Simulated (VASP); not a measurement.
# ZrO₂: core levels, initial state, 5 variants

ZrO₂, Pca2_1 (no. 29), 12 atoms in the cell. PBE, core levels, initial state; PAW potentials Zr_sv, O (PBE set).

| Cell | Core level of O (eV) | Core level of Zr (eV) |
|---|---|---|
| strain = -0.02 | 503.98 | 167.64 |
| strain = -0.01 | 504.00 | 167.72 |
| as given | 504.02 | 167.80 |
| strain = 0.01 | 504.04 | 167.88 |
| strain = 0.02 | 504.06 | 167.96 |

Limits: Levels are depths of Zr 3d, O 1s below the valence top; the O sites differ; the column shows the first in the POSCAR; the strain is along z alone, with the lattice in the plane and the fractional coordinates held.

## Input of the first row

INCAR:
```
ALGO     = Normal         # electronic algorithm
EDIFF    = 1E-7           # SCF threshold, eV
ENCUT    = 600            # plane-wave cutoff, eV
GGA      = PE             # functional
ICORELEVEL= 1            
ISMEAR   = 0              # smearing method
KPAR     = 4            
LASPH    = T              # aspherical terms in the spheres
LCHARG   = F              # write CHGCAR
LREAL    = F              # projectors in reciprocal space
LWAVE    = F              # write WAVECAR
NELM     = 120            # most SCF steps
PREC     = Accurate       # precision mode
SIGMA    = 0.02           # smearing width, eV
```

KPOINTS:
```
k-points
0
Gamma
  5 5 5
```

POSCAR:
```
ZrO2
1.0
    5.2600000000      0.0000000000      0.0000000000
    0.0000000000      5.0680000000      0.0000000000
    0.0000000000      0.0000000000      4.9754600000
Zr O
4 8
Direct
    0.5300000000      0.7330000000      0.2500000000
    0.4700000000      0.2670000000      0.7500000000
    0.0300000000      0.2670000000      0.2500000000
    0.9700000000      0.7330000000      0.7500000000
    0.7290000000      0.4630000000      0.5000000000
    0.2710000000      0.5370000000      0.0000000000
    0.2290000000      0.5370000000      0.5000000000
    0.7710000000      0.4630000000      0.0000000000
    0.8610000000      0.9320000000      0.3940000000
    0.1390000000      0.0680000000      0.8940000000
    0.3610000000      0.0680000000      0.3940000000
    0.6390000000      0.9320000000      0.8940000000
```

Commands:
```
cat potpaw_PBE.64/Zr_sv/POTCAR potpaw_PBE.64/O/POTCAR > POTCAR
mpirun -np 4 vasp_std > vasp.out
```

VASP 6.6.1 took 84 s on 4 cores (Intel Xeon Platinum 8259CL @ 2.50GHz (Skylake/Cascade Lake)), a shared host.
